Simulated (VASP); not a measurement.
Crystal: ZrSiS.

```
Zr Si S
1.0
     3.54400    0.00000    0.00000
     0.00000    3.54400    0.00000
     0.00000    0.00000    8.05500
Zr Si S
2 2 2
Cartesian
  0.0000 1.7720 2.1950
  1.7720 0.0000 5.8600
  0.0000 0.0000 0.0000
  1.7720 1.7720 0.0000
  0.0000 1.7720 5.0102
  1.7720 0.0000 3.0448
```

| Property | Result |
| --- | --- |
| Program | VASP 6.6.1 |
| Task | relaxation of cell and atoms |
| Functional | PBEsol |
| Potentials or basis | VASP PAW PBE potentials, release 64 (Zr_sv, Si, S) |
| Cutoff | 600 eV |
| k mesh | 10 × 10 × 6 |
| Occupations | methfessel-paxton, width 0.1 eV |
| Spin | no spin polarisation |

At the start: pressure -2.3 GPa; volume 16.86 Å³/atom.

**Question.** How do energy, volume and symmetry change on relaxing?

**Answer.** Over 6 steps the energy falls by 2.8 meV/atom and the volume is 16.59 Å³/atom (-1.6 %); space group P4/nmm (No. 129, to 0.05 Å).

The path:
```tsv
step	energy change (eV)	largest force (eV/Å)	pressure (GPa)	volume (Å³)
1	0.0000	0.2324	-2.31	101.17
2	0.0006	0.1021	2.87	97.66
3	-0.0146	0.1140	0.17	99.41
4	-0.0164	0.0526	0.06	99.50
5	-0.0168	0.0322	-0.01	99.56
6	-0.0170	0.0037	-0.02	99.55
```

Final structure:
```
Zr Si S
1.0
     3.51830    0.00000    0.00000
     0.00000    3.51830    0.00000
     0.00000    0.00000    8.04236
Zr Si S
2 2 2
Direct
  0.00000 0.50000 0.27084
  0.50000 0.00000 0.72916
  0.00000 0.00000 0.00000
  0.50000 0.50000 0.00000
  0.00000 0.50000 0.62035
  0.50000 0.00000 0.37965
```

Caveat: the PAW data sets were made with another functional, which shifts forces and pressure a little.

The PBEsol cell relaxation behind this (6 atoms in its input) took 8.2 min (wall time) on 2 MPI ranks of Intel Xeon Platinum 8488C (Sapphire Rapids). Launch command: `mpirun -np 2 vasp_std > vasp.out`. The host was shared with other jobs, which can slow a run.
